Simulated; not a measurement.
## Exchange couplings of GdTl (Pm-3m)

The geometry is a structure from the Materials Project, repeated to hold the magnetic orders, held fixed and not relaxed.

Settings: PBE, 7×7×4 k mesh, Fermi–Dirac smearing of 0.025 eV. PAW means the program on its default frozen-core files. Site moments are integrated in spheres about the atoms.

The run was typed so:

```yaml
crystal:
  lattice:
    - [3.81356485, 0.0, 0.0]
    - [0.0, 3.81356485, 0.0]
    - [0.0, 0.0, 7.6271297]
  atoms:
    - { symbol: Gd, position: [0.0, 0.0, 0.0], spin: 7.1 }
    - { symbol: Gd, position: [0.0, 0.0, 0.5], spin: -7.1 }
    - { symbol: Tl, position: [0.5, 0.5, 0.25] }
    - { symbol: Tl, position: [0.5, 0.5, 0.75] }
magnetization:
  spin_polarized: true
kpoints:
  mp_grid: { grid: [7, 7, 4] }
scf:
  occupations: { method: fermi_dirac, width: 0.025 }
  lower_state_search: "off"
hamiltonian:
  xc: pbe
  pseudopotentials: { kind: paw }
output:
  eigenvalues: false
  eigenstates:
    nscf_kmesh: { grid: [7, 7, 4] }
    top_band: c71
    exchange_couplings: { magnetic: [{ species: Gd }] }
```

Command: `dft run input.yaml --threads 2 --pin off --max-ram 6144MiB --backend cpu --events-out ev --progress --plain --runs-dir out`

Site moments (μB): Gd1 7.12, Gd2 -7.12, Tl3 0.00, Tl4 0.00. Cell moment 0.00 μB.

Couplings come from the force theorem (directions of the magnetic atoms constrained, all else relaxed) on a 7×7×4 mesh, with E = −Σ J e_i·e_j over ordered pairs of unit vectors, so positive J favours parallel moments.

```tsv
pair	count	J PAW (meV)
Gd1–Gd at 3.81 Å, set 1	4	+5.07
Gd1–Gd at 3.81 Å, set 2	2	+10.10
Gd1–Gd at 5.39 Å, set 1	4	-1.95
Gd1–Gd at 5.39 Å, set 2	8	-0.24
Gd1–Gd at 6.61 Å	8	-2.15
Gd1–Gd at 7.63 Å, set 1	4	+0.83
Gd1–Gd at 7.63 Å, set 2	2	+1.85
Gd1–Gd at 8.53 Å, set 1	8	-0.26
Gd1–Gd at 8.53 Å, set 2	8	-0.03
Gd1–Gd at 8.53 Å, set 3	8	+0.23
Gd1–Gd at 9.34 Å, set 1	8	-0.20
Gd1–Gd at 9.34 Å, set 2	16	-0.06
Gd1–Gd at 10.79 Å, set 1	4	0.00
Gd1–Gd at 10.79 Å, set 2	8	+0.14
Gd1–Gd at 11.44 Å, set 1	4	+0.45
Gd1–Gd at 11.44 Å, set 2	16	+0.11
Gd1–Gd at 11.44 Å, set 3	8	+0.18
Gd1–Gd at 11.44 Å, set 4	2	+0.29
```

Pairs at one distance with different couplings are listed as sets.

The program reports that this state isn't the lowest of its own couplings. The gain of the softest rotation is smaller than what its band sum leaves out of a whole turn, though, so more bands could change its sign.

The couplings come from one mesh, and their convergence in k wasn't tested.

Without U a semilocal functional puts the f levels too near the Fermi level, which can change moments and the order of magnetic states; site and cell moments are spin moments. The runs typed with the search for lower states off end where their start leads. Spin–orbit coupling is left out although heavy atoms are present. With open f shells a run can end in a state that isn't the lowest. None of this fixes the real material's magnetic order: only patterns that fit the cell were computed, at zero temperature, with a functional that can overstate moments.

Timing: the run behind this (4 atoms in its input) took 2.2 min on 2 threads of Intel Xeon Platinum 8375C (Ice Lake), with a peak memory of 1.7 GiB. The host was shared, so the time is rough. The program was a development build.
